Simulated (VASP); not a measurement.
Runs of VASP 6.6.1 on InTe. Symmetry: Fm-3m, No. 225, cubic system. The conventional cell has a = 6.160 Å, b = 6.160 Å, c = 6.160 Å, α = 90.00°, β = 90.00°, γ = 90.00°. Around Te (site symmetry m-3m) lie 6 In at 3.08 Å. In (site symmetry m-3m) has 6 Te at 3.08 Å as nearest neighbours. 

```csv
task,level,cell,k mesh,cutoff (eV),smearing,grid for exact exchange (PRECFOCK),exchange at q = 0,screening parameter,mesh quality,gap on the mesh (eV),pressure (GPa),relaxed volume (Å³/atom)
relaxation of cell and atoms,B3LYP,relaxed,4 × 4 × 4,600,fermi-dirac 0.05 eV,Fast,default,-,coarse,none,0.0,31.99
relaxation of cell and atoms,HSE06,relaxed,4 × 4 × 4,600,fermi-dirac 0.05 eV,Fast,-,0.2 1/A,coarse,none,0.0,29.57
single point,PBE,as given,8 × 8 × 8,520,gaussian 0.016 eV,-,-,-,not flagged,none,3.0,-
single point,PBE,as given,8 × 8 × 8,520,gaussian 0.017 eV,-,-,-,not flagged,none,3.0,-
band structure,B3LYP,as given,4 × 4 × 4,520,fermi-dirac 0.05 eV,Fast,truncated,-,coarse,-,(a),-
```

Alike in all rows: potentials or basis VASP PAW PBE potentials, release 64 (Te, In_d); no spin polarisation.

Problem. Estimate the missing entries.

Solution. (a) 4.2.

Caveats: some runs use coarse meshes; the PAW data sets were made with another functional, which shifts forces and pressure a little (some runs); spin-orbit coupling is left out, which moves the levels of the heavy elements (some runs).

A k mesh can miss the band edges, and the runs leave out spin-orbit coupling on In, Te.

A gap of «none» marks a metal or a gap under the smearing width.

Wall time of the runs with 2 atoms in the input: PBE single point (2 runs), 8.5 to 26 s each; B3LYP cell relaxation, 7.5 min; B3LYP band structure, 17 min; HSE06 cell relaxation, 20 min. They ran on one MPI rank of AMD EPYC 7R43 (Zen 3) or Intel Xeon 6975P-C (Granite Rapids). Launch command: `mpirun -np 1 vasp_std > vasp.out`. This isn't a like-for-like benchmark. The hosts were shared with other jobs.
